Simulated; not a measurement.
Input and command of a calculation (plane waves; scalar-relativistic PAW potentials unless the input names others):

```yaml
crystal:
  lattice:
    - [3.4251520934, -3.1212147526, 0.0]
    - [3.4251520934, 3.1212147526, 0.0]
    - [0.0, 0.0, 6.8554644808]
  atoms:
    - { symbol: Na, position: [0.346293682, 0.653706318, 0.25] }
    - { symbol: Na, position: [0.653706318, 0.346293682, 0.75] }
    - { symbol: B, position: [0.8438512573, 0.1561487427, 0.25] }
    - { symbol: B, position: [0.1561487427, 0.8438512573, 0.75] }
    - { symbol: F, position: [0.7106489366, 0.2893510634, 0.0831941726] }
    - { symbol: F, position: [0.2893510634, 0.7106489366, 0.5831941726] }
    - { symbol: F, position: [0.2893510634, 0.7106489366, 0.9168058274] }
    - { symbol: F, position: [0.7106489366, 0.2893510634, 0.4168058274] }
    - { symbol: F, position: [0.1428263443, 0.1918374343, 0.25] }
    - { symbol: F, position: [0.8571736557, 0.8081625657, 0.75] }
    - { symbol: F, position: [0.1918374343, 0.1428263443, 0.75] }
    - { symbol: F, position: [0.8081625657, 0.8571736557, 0.25] }
basis:
  ecutwfc: 420
kpoints:
  mp_grid: { grid: [4, 4, 4] }
hamiltonian:
  xc: pbe
  dispersion: d3bj
  hubbard: { sites: [{ species: F, l: f, u_eff: 30.0 }] }
scf:
  occupations: { method: gaussian, width: 0.02 }
  max_iter: 100
output:
  forces: true
  eigenvalues: true
  stress: true
```

```bash
dft run input.yaml --threads 2 --pin off --max-ram 5120MiB --backend cpu --events-out ev --progress --plain --runs-dir out
```

Question: Will this input run?

Answer: The program refuses it, because of a U on a shell that isn't there (hamiltonian.hubbard: not typed → {"sites": [{"species": "F", "l": "f", "u_eff": 30.0}]}). Without that key it is accepted.

Abridged log:
```
Error: inconsistent input (hamiltonian.hubbard.sites[].l, hamiltonian.hubbard.sites[].shell): the file of F doesn't list 4f, and it can't be added: PBE doesn't bind the shell 4f of the free atom, whose level lies at +1.15 eV. Type an atom or ion with it (hamiltonian.pseudopotentials.projection_atoms), take another file or name another shell
```